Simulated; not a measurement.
# EuZnGe

Level of theory: DFT, PBE, scalar-relativistic, collinear spin; plane waves to 420 eV with PAW datasets, Γ-centred 8×8×4 mesh, 0.05 eV Gaussian smearing. The datasets are the program's generated set soft_2.

```
Eu Ge Zn
1.0
     4.33046    0.00000    0.00000
    -2.16523    3.75029    0.00000
     0.00000    0.00000    8.45989
Eu Ge Zn
2 2 2
Direct
  0.00000 0.00000 0.50000
  0.00000 0.00000 0.00000
  0.66667 0.33333 0.25000
  0.33333 0.66667 0.75000
  0.66667 0.33333 0.75000
  0.33333 0.66667 0.25000
```

The chain of runs began from a structure of the Materials Project database, expanded in volume; all values here are this work's own. Such entries can be computed or ordered models and not known phases.

Magnetic state: ferromagnetic, site spin moments Eu 6.77 μB.

The run above is the reference. The same cell was run again with other input settings; several of them aren't fit for production, so the rows show the settings' effect and aren't properties of the material.

| keys changed | outcome | ΔE (meV/atom) | P (GPa) | gap on the mesh (eV) | cell moment (μB) | largest force component (eV/Å) | SCF iterations | rough core-seconds | new warnings |
| --- | --- | --- | --- | --- | --- | --- | --- | --- | --- |
| none (reference) | converged | 0.0 | 0.0 | metal | 14.04 | 0.000 | – | – | – |
| scf.convergence.dr2_threshold: 1e-05; hamiltonian.dispersion: "d3bjatm" | converged | – | -2.2 | metal | 14.04 | 0.000 | 11 | 60 | force scf threshold loose; stress scf threshold loose |
| kpoints.mp_grid.grid: [8, 8, 4] → [4, 4, 2]; scf.occupations.method: "gaussian" → "methfessel_paxton"; hamiltonian.xc: "pbe" → "r2scan" | converged | – | -1.1 | metal | 14.13 | 0.000 | 21 | 30 | cutoff below recommended |
| hamiltonian.pseudopotentials: {"kind": "nc", "accuracy": "standard"} | refused | – | – | – | – | – | 0 | 0.1 | – |
| scf.n_extra_bands: 4 | refused | – | – | – | – | – | 0 | 0.1 | – |
| scf.mixing.algorithm: "anderson"; scf.mixing.beta: 0.2; scf.mixing.ndim: 16; kpoints.mp_grid.grid: [8, 8, 4] → [5, 5, 3] | converged | 11.5 | -0.1 | metal | 14.14 | 0.000 | 25 | 26 | – |
| hamiltonian.hubbard: {"sites": [{"species": "Eu", "l": "f", "u_eff": 3.0}], "double_counting": "fll"}; basis.ecutwfc: 420 → "14.7 Ry" | converged | – | 9.2 | metal | 14.05 | 0.000 | 14 | 40 | cutoff below recommended; filled band counts differ across k points |
| scf.eigensolver.kind: "davidson"; scf.lower_state_search: "standard" | converged | 0.0 | 0.0 | metal | 14.04 | 0.000 | 15 | 60 | – |

ΔE is the energy with the smearing extrapolated to zero. It is left out where the change alters the Hamiltonian or the spin treatment. The varied runs start from atomic densities (corrected by the program's trained start where that serves), with the default search for lower states unless a row changes it, while the reference went on from a saved state, so a magnet may end in another state whatever the setting.

- Message for «scf.n_extra_bands: 4»: inconsistent input (scf.n_extra_bands): n_bands = 47 cannot host the net starting moment |Σ_I m_I| = 14.0000 μB: with N_el = 86 the majority spin channel must hold (N_el + |M|)/2 = 50.0000 electrons at no more than one per band — at least 50 bands (47 bands cap the reachable moment at 2·n_bands − N_el = 8.0000 μB); …

Task: What happens with these changes: scf.occupations.width: 0.05 → null; scf.occupations.method: "gaussian" → "tetrahedron"; scf.mixing.preconditioner: "none"?

Result: outcome converged, ΔE (meV/atom) -0.3, P (GPa) 0.0, gap on the mesh (eV) metal, cell moment (μB) 14.01, largest force component (eV/Å) 0.000, SCF iterations 21, rough core-seconds 80, new warnings band table not solved further; tetrahedron derivatives may miss energy slope.

The pair part of a dispersion correction pulls inward (a three-body part mostly pushes out), and in metals and ionic crystals with large ions it often overbinds.

1 further run (cut off, refused for memory, with changed atoms or starts, or in doubt) is left out.

Of the reference: Without a U the 4f levels of Eu lie too near the Fermi level, so their share of the states there, and what hangs on it, is overstated. For elements this heavy, spin–orbit coupling would shift levels and gaps; it isn't included here. The run wasn't fully tested for a lower electronic state. Site moments are of spin, integrated over atomic spheres.

Hardware used for the timed runs behind this: 4 threads of Arm Neoverse V2. The machines were shared with other jobs. The program was a development build.
